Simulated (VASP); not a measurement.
ZrO2:

```xyz
6
Lattice="3.5961 0.0000 0.0000 0.0000 3.5961 0.0000 0.0000 0.0000 5.1770" Properties=species:S:1:pos:R:3 pbc="T T T"
Zr    1.7980    1.7980    2.5885
Zr    0.0000    0.0000    0.0000
O     1.7980    0.0000    4.1261
O     1.7980    0.0000    1.5376
O     0.0000    1.7980    3.6394
O     0.0000    1.7980    1.0509
```

* Program: VASP 6.6.1
* Task: relaxation of cell and atoms
* Functional: PBE
* Potentials or basis: VASP PAW PBE potentials, release 64 (Zr_sv, O)
* Cutoff: 580 eV
* k mesh: 7 × 7 × 5
* Occupations: fermi-dirac, width 0.05 eV
* Spin: no spin polarisation

At the start: pressure 5.5 GPa; volume 11.16 Å³/atom.

How do energy, volume and symmetry change on relaxing?

Over 9 steps the energy falls by 6.9 meV/atom and the volume is 11.53 Å³/atom (+3.4 %); space group P4_2/nmc (No. 137, to 0.05 Å).

Step by step:
| step | energy change (eV) | largest force (eV/Å) | pressure (GPa) | volume (Å³) |
| --- | --- | --- | --- | --- |
| 1 | 0.0000 | 0.0247 | 5.47 | 66.95 |
| 2 | 0.0203 | 0.2712 | -6.74 | 70.71 |
| 3 | -0.0264 | 0.1337 | -0.10 | 68.53 |
| 4 | -0.0299 | 0.1267 | -0.06 | 68.61 |
| 5 | -0.0355 | 0.1005 | 0.11 | 68.85 |
| 6 | -0.0383 | 0.0744 | 0.08 | 68.94 |
| 7 | -0.0411 | 0.0149 | 0.03 | 69.13 |
| 8 | -0.0411 | 0.0080 | 0.03 | 69.15 |
| 9 | -0.0413 | 0.0029 | 0.02 | 69.20 |

Final structure:
```yaml
crystal:
  lattice:
    - [3.62307, 0.00000, 0.00000]
    - [0.00000, 3.62307, 0.00000]
    - [0.00000, 0.00000, 5.27154]
  atoms:
    - { symbol: Zr, position: [0.50000, 0.50000, 0.50000] }
    - { symbol: Zr, position: [0.00000, 0.00000, 0.00000] }
    - { symbol: O, position: [0.50000, 0.00000, 0.80589] }
    - { symbol: O, position: [0.50000, 0.00000, 0.30589] }
    - { symbol: O, position: [0.00000, 0.50000, 0.69411] }
    - { symbol: O, position: [0.00000, 0.50000, 0.19411] }
```

The PBE cell relaxation behind this (6 atoms in its input) took 5.1 min of wall time on one MPI rank of Intel Xeon 6975P-C (Granite Rapids). Command: `mpirun -np 1 vasp_std > vasp.out`. The host was shared with other jobs, which can slow a run.
